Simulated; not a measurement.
# Ti: single points about a listed cell, part 2 of 2

Aim: see how energy, forces, stress and gap of Ti answer to moves of single atoms, further strains and shifts, swapped elements, other functionals. Nothing is relaxed unless a step says so.

DFT PBEsol, scalar-relativistic, plane waves, PAW.

### 5 One element swapped, cell strained: Ti → Mn

input.yaml reads:

```yaml
crystal:
  lattice:
    - [-1.5802998408, 1.5802998408, 1.5802998408]
    - [1.5802998408, -1.5802998408, 1.5802998408]
    - [1.5802998408, 1.5802998408, -1.5802998408]
  atoms:
    - { symbol: Mn, position: [0.0, 0.0, 0.0], spin: 3.95 }
basis:
  ecutwfc: 420
kpoints:
  mp_grid: { grid: [18, 18, 18] }
hamiltonian:
  xc: pbesol
scf:
  occupations: { method: gaussian, width: 0.1 }
output:
  forces: true
  stress: true
  eigenvalues: true
  populations: true
magnetization:
  spin_polarized: true
```

The program printed:

```text
Warning: RAYON_NUM_THREADS=1 ignored (pool sized by the plan → 1); use --threads N
Engine: dft, aarch64-unknown-linux-gnu
Pseudopotentials: kind: paw
Pseudopotential: Mn, paw, valence charge 15, recommended cutoff 420 eV (normal), Mn.paw
Functional definition: PBEsol
  exchange = pbesol_x
  correlation = pbesol_c
Crystal: 1 atoms, lattice volume = 15.786 Å³
Basis set: ecut = 420 eV, 321 PW (Γ), exchange–correlation on 40×40×40 points (8 copies of the dense FFT grid, shifted against one another)
Bands: 14, of which v1, the nominal top of the filled ones, is band 8 counted from 1 (7 counted from 0)
Symmetry: 48 space group operations
Space group: Im-3m (ITA 229), of the structure as read, at distance tolerance 2.5e-5 Å
Magnetic group: BNS 229.140 (UNI 1642), of the structure as read, at distance tolerance 2.5e-5 Å
k-points: 195 of 5832
Non-local potential: Mn, projectors of the file, l = 0: 3, l = 1: 2, l = 2: 3, l = 3: 1
PAW form: soft (Blöchl's): semilocal exchange-correlation on the pseudo side does not see the compensation charge
PAW frozen core: Mn, regenerated for the run's functional, and the local potential with it (the file was generated under x = pbe(κ = 0.804, μ = 0.2195149727645171), c = pbe(β = 0.06672455060314922))
PAW one-centre angular grid: Mn, 590 points (default); XC on 64 Gauss nodes
Initial density: superposition of atomic densities (chi_scale 0.1, normalization cell)
Starting moments: Σ|m| = 3.95 μB on 1 of 1 site
Initial wavefunctions: pseudopotential atomic-orbital guess
Functional: x = pbesol(κ = 0.804, μ = 0.12345679012345678), c = pbesol(β = 0.046)
SCF iter   1: F=—  HF=-3867.870602 eV  |F-HF|=—  |Δ(HF+E_count)|=         —  Δρ=1.07e-1 (↑1.07e-1 ↓4.63e-2)  dr2=6.68e-1  dr2_m=8.04e-1  M=2.933 μB ∫|m|=2.941 μB  β_m=0.30  ethr=3.10e-3  ⟨swp⟩=3.8  Hψ=24243  notcnv=0
Mixer restart at iter 1: flushing history
preconditioner: auto → none  [metal: Δε(μ)=0.001 eV  Ē_g=11.206 eV  σ=0.100 eV  W_gap=0.01  n_scr=0 (ndim 8)  ℏωp=24.7 eV  f_vac=0.000  D(μ)=2.38/eV (n_scr^D=42)]
SCF iter   2: F=—  HF=-3867.485200 eV  |F-HF|=—  |Δ(HF+E_count)|=   3.85e-1  Δρ=5.00e-2 (↑5.00e-2 ↓9.65e-3)  dr2=1.96e-1  dr2_m=1.10e-1  M=3.725 μB ∫|m|=3.727 μB  β_m=0.26  ethr=3.10e-3  ⟨swp⟩=2.4  Hψ=11161  notcnv=0  defer=586
SCF iter   3: F=—  HF=-3867.564305 eV  |F-HF|=—  |Δ(HF+E_count)|=   7.91e-2  Δρ=2.47e-2 (↑2.47e-2 ↓8.91e-3)  dr2=3.17e-2  dr2_m=3.52e-2  M=3.681 μB ∫|m|=3.684 μB  β_m=0.45  ethr=1.31e-3  ⟨swp⟩=2.5  Hψ=8515  notcnv=0  defer=587
SCF iter   4: F=—  HF=-3867.715374 eV  |F-HF|=—  |Δ(HF+E_count)|=   1.51e-1  Δρ=1.69e-2 (↑1.69e-2 ↓3.04e-3)  dr2=2.92e-2  dr2_m=1.14e-2  M=3.676 μB ∫|m|=3.681 μB  β_m=0.46  ethr=2.12e-4  ⟨swp⟩=2.4  Hψ=8976  notcnv=0  defer=578
SCF iter   5: F=—  HF=-3867.785320 eV  |F-HF|=—  |Δ(HF+E_count)|=   6.99e-2  Δρ=5.82e-3 (↑5.82e-3 ↓1.65e-3)  dr2=6.69e-3  dr2_m=8.72e-4  M=3.659 μB ∫|m|=3.666 μB  β_m=0.73  ethr=1.95e-4  ⟨swp⟩=2.3  Hψ=9032  notcnv=0  defer=587
SCF iter   6: F=—  HF=-3867.807217 eV  |F-HF|=—  |Δ(HF+E_count)|=   2.19e-2  Δρ=8.41e-4 (↑2.12e-4 ↓8.41e-4)  dr2=1.12e-4  dr2_m=2.37e-5  M=3.644 μB ∫|m|=3.652 μB  β_m=0.87  ethr=4.46e-5  ⟨swp⟩=2.4  Hψ=9858  notcnv=0  defer=582
SCF iter   7: F=—  HF=-3867.807366 eV  |F-HF|=—  |Δ(HF+E_count)|=   1.49e-4  Δρ=5.64e-4 (↑5.64e-4 ↓5.23e-4)  dr2=2.12e-7  dr2_m=4.27e-5  M=3.642 μB ∫|m|=3.650 μB  β_m=0.93  ethr=7.46e-7  ⟨swp⟩=2.5  Hψ=8074  notcnv=0  defer=580
SCF iter   8: F=—  HF=-3867.807368 eV  |F-HF|=—  |Δ(HF+E_count)|=   1.44e-6  Δρ=4.65e-4 (↑4.65e-4 ↓2.94e-4)  dr2=4.12e-6  dr2_m=2.07e-5  M=3.641 μB ∫|m|=3.650 μB  β_m=0.97  ethr=1.41e-9  ⟨swp⟩=2.0  Hψ=8467  notcnv=0  defer=580
SCF iter   9: F=—  HF=-3867.807365 eV  |F-HF|=—  |Δ(HF+E_count)|=   2.86e-6  Δρ=2.26e-4 (↑2.26e-4 ↓1.20e-4)  dr2=1.63e-6  dr2_m=4.26e-6  M=3.641 μB ∫|m|=3.650 μB  β_m=0.98  ethr=1.41e-9  ⟨swp⟩=2.3  Hψ=7944  notcnv=0  defer=580
SCF iter  10: F=—  HF=-3867.807364 eV  |F-HF|=—  |Δ(HF+E_count)|=   8.01e-7  Δρ=6.51e-6 (↑6.51e-6 ↓4.42e-6)  dr2=1.25e-8  dr2_m=9.08e-10  M=3.641 μB ∫|m|=3.650 μB  β_m=0.99  ethr=1.41e-9  ⟨swp⟩=2.0  Hψ=8358  notcnv=0  defer=580
SCF iter  11: F=-3867.807364 eV  HF=-3867.807364 eV  |F-HF|=6.76e-10  |Δ(HF+E_count)|=   2.44e-9  Δρ=1.41e-6 (↑1.41e-6 ↓1.35e-6)  dr2=8.94e-10  dr2_m=2.42e-11  M=3.641 μB ∫|m|=3.650 μB  ethr=8.33e-11  ⟨swp⟩=4.9  Hψ=20369  notcnv=0
SCF 1 converged in 11 iterations: F = -3867.807364 eV  dr2 = 8.94e-10
Initial density: read from a saved state, or passed on in memory by an earlier SCF of this step, an earlier step, the calling program or the single point that the run made first
Starting moments: Σ|m| = 3.95 μB on 1 of 1 site; this step starts from the density that it was given
Initial wavefunctions: those read from a saved state, or passed on in memory by an earlier step or the calling program
iter 1 solved again at ethr=5.96e-12 eV; its pass at ethr=6.67e-6 eV (dr2=8.94e-10 eV) is discarded
SCF iter   1: F=—  HF=-3867.807364 eV  |F-HF|=—  |Δ(HF+E_count)|=         —  Δρ=1.41e-6 (↑1.41e-6 ↓1.35e-6)  dr2=8.94e-10  dr2_m=2.42e-11  M=3.641 μB ∫|m|=3.650 μB  ethr=5.96e-12  ⟨swp⟩=1.0  Hψ=35838  notcnv=0
preconditioner: auto → none  [metal: Δε(μ)=0.007 eV  Ē_g=11.602 eV  σ=0.100 eV  W_gap=0.04  n_scr=0 (ndim 8)  ℏωp=24.7 eV  f_vac=0.000  D(μ)=1.55/eV (n_scr^D=18)]
SCF iter   2: F=—  HF=-3868.681380 eV  |F-HF|=—  |Δ(HF+E_count)|=   8.74e-1  Δρ=1.83e-1 (↑1.83e-1 ↓4.71e-2)  dr2=5.63e0  dr2_m=7.79e-1  M=1.699 μB ∫|m|=1.704 μB  ethr=6.67e-6  ⟨swp⟩=1.3  Hψ=38253  notcnv=0
SCF iter   3: F=—  HF=-3867.636384 eV  |F-HF|=—  |Δ(HF+E_count)|=    1.04e0  Δρ=5.20e-2 (↑5.20e-2 ↓9.22e-3)  dr2=3.17e-1  dr2_m=1.06e-1  M=1.535 μB ∫|m|=1.573 μB  ethr=2.38e-5  ⟨swp⟩=1.1  Hψ=18979  notcnv=0
an SCF towards the filling of the open d shells in which the orbitals that avoid the neighbouring atoms hold both spins ahead of the others, with the run's symmetry operations kept, reached no lower state that the run goes on to. This is no proof of a minimum
SCF converged after 11 iterations
Magnetization: 3.6412 μB (9.3206 up, 5.6794 down)
Absolute magnetization: 3.6497 μB (∫|ρ↑−ρ↓|, with the PAW one-centre terms)
Spin contamination: 0.0454 ħ² per cell (⟨S²⟩ above its minimum at these occupations)
Per-site moments (μB) at R_I (Å): [(3.530993669303722, 1.1290783413766758)]
Free energy (F): -3867.807364 eV
Harris-Foulkes:  -3867.807364 eV  (|F-HF|=6.76e-10)
Internal energy: -3867.799600 eV  (E = F + TS)
E sigma→0 (E₀):  -3867.803482 eV
Entropy (-TS):   -0.007764 eV (-7.764 meV/atom)
Fermi energy:    13.035641 eV
--- Per-component energies (eV) ---
  E_band       = -257.581302
  E_kinetic    = 300.551792
  E_local      = -1973.578625  (includes V_loc(G=0)·N_el)
  E_nonlocal   = 249.256386
  E_hartree    = 805.717718
  E_xc         = -110.620746
  E_vxc        = -142.092825  (∫ρ·V_xc dr)
  E_paw        = -1274.012707  (= ΣΔE_a)
  E_vpaw       = -303.155169  (= ΣTr[D̂ρ^β])
  E_aug_tail   = -0.000010  (compensation charges beyond the density's cutoff)
  E_ewald      = -1865.283059
  E_core_change = 0.169650  (= ΣΔE_core)
  E_smearing   = -0.007764  (= −TS)
  E_closure    = 0.000000  (closes the sum)
  Σ components = -3867.807364   (vs F -3867.807364, Δ=0.00e0)
--- Forces (eV/Å), atoms counted from 1 ---
  atom   1  Mn    -0.00000000    -0.00000000     0.00000000
  max |Σ_I F_I| component: 2.05e-32 eV/Å
--- Stress (GPa, compression-positive) ---
      -10.709169       0.000000       0.000000
        0.000000     -10.709169      -0.000000
       -0.000000      -0.000000     -10.709169
  P = ⅓ Tr σ = -10.7092 GPa (-107.092 kbar)
--- Band table (eV; the first three rows and the last of 390) ---
  k-point 0 ↑: bands = ["-67.1451", "-35.8926", "-35.8926", "-35.8926", "5.4877", "10.9207", "10.9207", "10.9207", "12.1226", "12.1226", "32.9346", "32.9346", "32.9346", "37.2144"]
  k-point 1 ↑: bands = ["-67.1441", "-35.8990", "-35.8948", "-35.8926", "5.5896", "10.8949", "10.9190", "10.9720", "12.0959", "12.1244", "32.2349", "32.7916", "32.8435", "36.1862"]
  k-point 2 ↑: bands = ["-67.1413", "-35.9173", "-35.9012", "-35.8925", "5.8906", "10.8212", "10.9085", "11.1221", "12.0301", "12.1303", "30.5199", "32.2278", "32.6192", "34.6968"]
  k-point 194 ↓: bands = ["-63.2934", "-32.3325", "-32.3325", "-32.3325", "11.6439", "11.6439", "16.3437", "16.3437", "16.3437", "21.2037", "21.2037", "21.2037", "27.0538", "27.0538"]
--- Löwdin populations: 1 site ---
  site symbol       q [e]    m [muB]
     0     Mn     14.7621     3.6816
  spilling = 0.015863 (of n_electrons = 15.000000)
```

It took 20 s on 1 thread of an Arm CPU, shared host; peak memory 0.49 GiB.

By site:

| atom | moment in the atom's sphere (μB) | Löwdin electrons |
| --- | --- | --- |
| Mn1 | 3.53 | 14.76 |

The Löwdin counts miss 0.24 of the 15 electrons, which the atomic orbitals do not span, so they are no charges.

### 6 Another functional, on a distorted cell: r2SCAN

The change: strain xx, yy, zz, yz, xz, xy = -3.4, -3.4, -3.4, +0.0, +0.0, +0.0 %.

input.yaml reads:

```yaml
crystal:
  lattice:
    - [-1.58515677, 1.58515677, 1.58515677]
    - [1.58515677, -1.58515677, 1.58515677]
    - [1.58515677, 1.58515677, -1.58515677]
  atoms:
    - { symbol: Ti, position: [0.0, 0.0, 0.0] }
basis:
  ecutwfc: 500
kpoints:
  mp_grid: { grid: [18, 18, 18] }
hamiltonian:
  xc: r2scan
scf:
  occupations: { method: gaussian, width: 0.1 }
output:
  forces: true
  stress: true
  eigenvalues: true
```

The program printed:

```text
Warning: RAYON_NUM_THREADS=1 ignored (pool sized by the plan → 1); use --threads N
[... 2 set-up lines as earlier in the session ...]
Pseudopotential: Ti, paw, valence charge 12, recommended cutoff 500 eV (meta_gga), Ti.paw
Functional definition: r2SCAN
  parameter k0 = 0.174
  parameter k1 = 0.065
  parameter a1 = 4.9479
  exchange = r2scan_x(k0 = k0, k1 = k1, a1 = a1)
  correlation = r2scan_c
Crystal: 1 atoms, lattice volume = 15.932 Å³
Basis set: ecut = 500 eV, 381 PW (Γ), exchange–correlation on 96×96×96 points (64 copies of the dense FFT grid, shifted against one another)
Bands: 10, of which v1, the nominal top of the filled ones, is band 6 counted from 1 (5 counted from 0)
[... 2 set-up lines as earlier in the session ...]
k-points: 195 of 5832
[... 2 set-up lines as earlier in the session ...]
PAW frozen core: Ti, regenerated for the run's functional (the file was generated under x = pbe(κ = 0.804, μ = 0.2195149727645171), c = pbe(β = 0.06672455060314922))
PAW one-centre angular grid: Ti, 590 points (default); XC on 160 Gauss nodes
[... 2 set-up lines as earlier in the session ...]
Functional: x = r2scan, c = r2scan; τ floored in thin density (d = 2e-4 eV/Å³)
SCF iter   1: F=—  HF=-2504.171128 eV  |F-HF|=—  |Δ(HF+E_count)|=         —  Δρ=1.38e-2  dr2=2.43e-2  dr2_τ=9.74e-3  ethr=1.77e-3  ⟨swp⟩=4.6  Hψ=10601  notcnv=0
preconditioner: auto → none  [metal: Δε(μ)=0.003 eV  Ē_g=4.881 eV  σ=0.100 eV  W_gap=0.02  n_scr=0 (ndim 8)  ℏωp=18.6 eV  f_vac=0.000  D(μ)=1.80/eV (n_scr^D=18)]
SCF iter   2: F=—  HF=-2504.203022 eV  |F-HF|=—  |Δ(HF+E_count)|=   3.19e-2  Δρ=4.21e-3  dr2=1.48e-3  dr2_τ=5.28e-4  ethr=2.02e-4  ⟨swp⟩=2.7  Hψ=5218  notcnv=0  defer=22
SCF iter   3: F=—  HF=-2504.203159 eV  |F-HF|=—  |Δ(HF+E_count)|=   1.37e-4  Δρ=2.09e-3  dr2=2.31e-4  dr2_τ=5.81e-5  ethr=1.23e-5  ⟨swp⟩=2.6  Hψ=2987  notcnv=0  defer=22
SCF iter   4: F=—  HF=-2504.203588 eV  |F-HF|=—  |Δ(HF+E_count)|=   4.29e-4  Δρ=2.34e-4  dr2=4.37e-6  dr2_τ=6.14e-7  ethr=1.92e-6  ⟨swp⟩=2.0  Hψ=2928  notcnv=0  defer=22
SCF iter   5: F=—  HF=-2504.203597 eV  |F-HF|=—  |Δ(HF+E_count)|=   9.57e-6  Δρ=4.53e-5  dr2=1.54e-7  dr2_τ=7.66e-9  ethr=3.65e-8  ⟨swp⟩=2.8  Hψ=2987  notcnv=0  defer=22
SCF iter   6: F=-2504.203597 eV  HF=-2504.203597 eV  |F-HF|=1.47e-9  |Δ(HF+E_count)|=   3.18e-7  Δρ=3.96e-6  dr2=8.70e-10  dr2_τ=7.82e-11  ethr=8.33e-10  ⟨swp⟩=5.3  Hψ=8652  notcnv=0
SCF 1 converged in 6 iterations: F = -2504.203597 eV  dr2 = 8.70e-10
SCF converged after 6 iterations
Free energy (F): -2504.203597 eV
Harris-Foulkes:  -2504.203597 eV  (|F-HF|=1.47e-9)
Internal energy: -2504.194468 eV  (E = F + TS)
E sigma→0 (E₀):  -2504.199033 eV
Entropy (-TS):   -0.009129 eV (-9.129 meV/atom)
Fermi energy:    14.531993 eV
--- Per-component energies (eV) ---
  E_band       = -152.008691
  E_kinetic    = 275.060138
  E_local      = -762.566957  (includes V_loc(G=0)·N_el)
  E_nonlocal   = 7.878529
  E_hartree    = 316.617374
  E_xc         = -93.488625
  E_vxc        = -133.731047  (∫ρ·V_xc dr)
  E_paw        = -1057.318174  (= ΣΔE_a)
  E_vpaw       = -181.107444  (= ΣTr[D̂ρ^β])
  E_aug_tail   = 0.000109  (compensation charges beyond the density's cutoff)
  E_vtau       = 9.223990  (kinetic-family band-sum trace: ∫τ·v_τ [+ j·A + Jᵃ·Aᵃ] dr)
  E_ewald      = -1190.123406
  E_core_change = -0.253457  (= ΣΔE_core)
  E_smearing   = -0.009129  (= −TS)
  E_closure    = -0.000000  (closes the sum)
  Σ components = -2504.203597   (vs F -2504.203597, Δ=0.00e0)
--- Forces (eV/Å), atoms counted from 1 ---
  atom   1  Ti    -0.00000000    -0.00000000    -0.00000000
  max |Σ_I F_I| component: 4.93e-32 eV/Å
--- Stress (GPa, compression-positive) ---
        9.644010       0.000000      -0.000000
        0.000000       9.644010      -0.000000
        0.000000      -0.000000       9.644010
  P = ⅓ Tr σ = 9.6440 GPa (96.440 kbar)
--- Band table (eV; the first three rows and the last of 195) ---
  k-point 0: bands = ["-44.2132", "-18.8942", "-18.8942", "-18.8942", "8.0087", "15.7539", "15.7539", "15.7539", "17.7299", "17.7299"]
  k-point 1: bands = ["-44.2074", "-18.9233", "-18.9027", "-18.8944", "8.1288", "15.6950", "15.7362", "15.8421", "17.6587", "17.7329"]
  k-point 2: bands = ["-44.1908", "-19.0064", "-18.9273", "-18.8952", "8.4798", "15.5295", "15.6594", "16.1019", "17.4988", "17.7446"]
  k-point 194: bands = ["-43.8894", "-19.5047", "-19.5047", "-19.5047", "11.9361", "11.9361", "19.0977", "19.0977", "19.0977", "24.0874"]
```

Wall time 4.6 s (1 thread of an Arm CPU, shared host); peak memory 0.37 GiB.

### 7 Functional and cell changed: PBE

What differs from the listed cell: strain xx, yy, zz, yz, xz, xy = +3.3, +3.3, +3.3, +0.0, +0.0, +0.0 %.

input.yaml reads:

```yaml
crystal:
  lattice:
    - [-1.69590786, 1.69590786, 1.69590786]
    - [1.69590786, -1.69590786, 1.69590786]
    - [1.69590786, 1.69590786, -1.69590786]
  atoms:
    - { symbol: Ti, position: [0.0, 0.0, 0.0] }
basis:
  ecutwfc: 420
kpoints:
  mp_grid: { grid: [18, 18, 18] }
hamiltonian:
  xc: pbe
scf:
  occupations: { method: gaussian, width: 0.1 }
output:
  forces: true
  stress: true
  eigenvalues: true
  populations: true
```

The program printed:

```text
Warning: RAYON_NUM_THREADS=1 ignored (pool sized by the plan → 1); use --threads N
[... 3 set-up lines as earlier in the session ...]
Functional definition: PBE
  parameter kappa = 0.804
  parameter beta = 0.06672455060314922
  exchange = pbe_x(kappa = kappa, mu = beta*pi^2/3)
  correlation = pbe_c(beta = beta)
Crystal: 1 atoms, lattice volume = 19.510 Å³
Basis set: ecut = 420 eV, 381 PW (Γ), exchange–correlation on 40×40×40 points (8 copies of the dense FFT grid, shifted against one another)
Bands: 10, of which v1, the nominal top of the filled ones, is band 6 counted from 1 (5 counted from 0)
[... 1 set-up line as earlier in the session ...]
Space group: Im-3m (ITA 229), of the structure as read, at distance tolerance 2.7e-5 Å
k-points: 195 of 5832
[... 5 set-up lines as earlier in the session ...]
Functional: x = pbe(κ = 0.804, μ = 0.2195149727645171), c = pbe(β = 0.06672455060314922)
SCF iter   1: F=—  HF=-2499.479929 eV  |F-HF|=—  |Δ(HF+E_count)|=         —  Δρ=2.21e-3  dr2=1.02e-3  ethr=1.77e-3  ⟨swp⟩=4.4  Hψ=10447  notcnv=0
preconditioner: auto → none  [metal: Δε(μ)=0.019 eV  Ē_g=3.650 eV  σ=0.100 eV  W_gap=0.11  n_scr=0 (ndim 8)  ℏωp=16.8 eV  f_vac=0.000  D(μ)=2.56/eV (n_scr^D=42)]
SCF iter   2: F=—  HF=-2499.479658 eV  |F-HF|=—  |Δ(HF+E_count)|=   2.71e-4  Δρ=1.34e-3  dr2=2.34e-4  ethr=8.54e-6  ⟨swp⟩=2.0  Hψ=4473  notcnv=0
SCF iter   3: F=—  HF=-2499.479601 eV  |F-HF|=—  |Δ(HF+E_count)|=   5.70e-5  Δρ=4.61e-4  dr2=1.39e-5  ethr=1.95e-6  ⟨swp⟩=2.8  Hψ=3191  notcnv=0
SCF iter   4: F=—  HF=-2499.479624 eV  |F-HF|=—  |Δ(HF+E_count)|=   2.33e-5  Δρ=7.35e-5  dr2=7.43e-7  ethr=1.16e-7  ⟨swp⟩=3.0  Hψ=3128  notcnv=0
iter 5 did not close the SCF: its close was put off for the readings that it lacked (scf_convergence_deferred on its scf_iter line)
SCF iter   5: F=-2499.479625 eV  HF=-2499.479625 eV  |F-HF|=3.86e-8  |Δ(HF+E_count)|=   2.69e-7  Δρ=1.47e-5  dr2=5.02e-8  ethr=6.19e-9  ⟨swp⟩=2.7  Hψ=2889  notcnv=0
SCF iter   6: F=-2499.479625 eV  HF=-2499.479625 eV  |F-HF|=2.31e-9  |Δ(HF+E_count)|=   1.19e-8  Δρ=3.56e-6  dr2=2.93e-9  ethr=4.18e-10  ⟨swp⟩=2.2  Hψ=6217  notcnv=0
SCF 1 converged in 6 iterations: F = -2499.479625 eV  dr2 = 2.93e-9
SCF converged after 6 iterations
Free energy (F): -2499.479625 eV
Harris-Foulkes:  -2499.479625 eV  (|F-HF|=2.31e-9)
Internal energy: -2499.466824 eV  (E = F + TS)
E sigma→0 (E₀):  -2499.473224 eV
Entropy (-TS):   -0.012801 eV (-12.801 meV/atom)
Fermi energy:    11.412876 eV
--- Per-component energies (eV) ---
  E_band       = -179.047614
  E_kinetic    = 269.768338
  E_local      = -876.555209  (includes V_loc(G=0)·N_el)
  E_nonlocal   = 8.255750
  E_hartree    = 355.265450
  E_xc         = -96.434997
  E_vxc        = -120.539430  (∫ρ·V_xc dr)
  E_paw        = -1047.363752  (= ΣΔE_a)
  E_vpaw       = -170.510079  (= ΣTr[D̂ρ^β])
  E_aug_tail   = 0.000113  (compensation charges beyond the density's cutoff)
  E_ewald      = -1112.402518
  E_smearing   = -0.012801  (= −TS)
  E_closure    = -0.000000  (closes the sum)
  Σ components = -2499.479625   (vs F -2499.479625, Δ=0.00e0)
--- Forces (eV/Å), atoms counted from 1 ---
  atom   1  Ti    -0.00000000    -0.00000000    -0.00000000
  max |Σ_I F_I| component: 9.24e-32 eV/Å
--- Stress (GPa, compression-positive) ---
      -10.587494       0.000000       0.000000
       -0.000000     -10.587494       0.000000
       -0.000000       0.000000     -10.587494
  P = ⅓ Tr σ = -10.5875 GPa (-105.875 kbar)
--- Band table (eV; the first three rows and the last of 195) ---
  k-point 0: bands = ["-45.3229", "-21.3012", "-21.3012", "-21.3012", "5.7354", "12.2911", "12.2911", "12.2911", "13.8135", "13.8135"]
  k-point 1: bands = ["-45.3204", "-21.3155", "-21.3057", "-21.3013", "5.8306", "12.2504", "12.2805", "12.3569", "13.7664", "13.8160"]
  k-point 2: bands = ["-45.3134", "-21.3565", "-21.3188", "-21.3014", "6.1107", "12.1352", "12.2338", "12.5506", "13.6573", "13.8251"]
  k-point 194: bands = ["-45.1826", "-21.6229", "-21.6229", "-21.6229", "9.6592", "9.6592", "14.7918", "14.7918", "14.7918", "18.8994"]
--- Löwdin populations: 1 site ---
  site symbol       q [e]
     0     Ti     11.8483
  spilling = 0.012642 (of n_electrons = 12.000000)
```

Run time: 3 s. Hardware: 1 thread of an Arm CPU, shared host; peak memory 0.31 GiB.

By site:

| atom | Löwdin electrons |
| --- | --- |
| Ti1 | 11.85 |

The Löwdin counts miss 0.15 of the 12 electrons, which the atomic orbitals do not span, so they are no charges.

### 8 All points side by side

This closing draws on all 2 parts.

```
step                                             case  energy (meV/atom)  pressure (GPa)  largest force (eV/Å)  gap on the mesh (eV)
   2                       a change within a subgroup               +0.0             7.2                  0.00                  0.00
   3                          a single atom displaced             -45.5*            -6.8                  0.00                  0.00
   5      one element swapped, cell strained: Ti → Mn                n/a           -10.7                  0.00                  0.00
   6  another functional, on a distorted cell: r2SCAN                n/a             9.6                  0.00                  0.00
   7                 functional and cell changed: PBE                n/a           -10.6                  0.00                  0.00
```

Energies are counted from step 2, with the smearing taken to zero; a star marks another k mesh, which can shift energies by itself, so starred rows don't rank against the others. Other atoms or functionals have another zero of energy (n/a). A gap of 0.00 means none on the mesh at this level.

In words: With one atom in the cell, moving it shifts the whole crystal, so no force arises from that. The distorted cells of the listed formula and level show no gap on the mesh.
